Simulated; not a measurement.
Crystal: MgTl.

```
Tl Mg
1.0
     3.62800    0.00000    0.00000
     0.00000    3.62800    0.00000
     0.00000    0.00000    3.62800
Tl Mg
1 1
Direct
  0.50000 0.50000 0.50000
  0.00000 0.00000 0.00000
```

Base run:

```yaml
Program: an electronic-structure code
Functional: LDA
Potentials_or_basis: all-electron LAPW, scalar-relativistic
Cutoff: 157 eV
Density_cutoff: 629 eV
Basis_error_allowed: 0.001 eV/atom
k_mesh: 7 × 7 × 7
Occupations: fermi-dirac, width 0.05 eV
Spin: no spin polarisation
```

Its results: pressure -2.7 GPa.

Q: The run is repeated on the same cell with these changes: functional from LDA to PBEsol. What comes out?

A: Pressure -0.9 GPa.

PBEsol binds less tightly than LDA, so the same cell stands under more pressure.

Not every run made on this cell is shown here.

Wall-clock times with 2 atoms in the input: LDA band structure, 6.2 s; PBEsol band structure, 7.9 s. They ran on one thread of Arm Neoverse V1. This isn't a like-for-like benchmark. The hosts were shared with other jobs. The program was a development build.
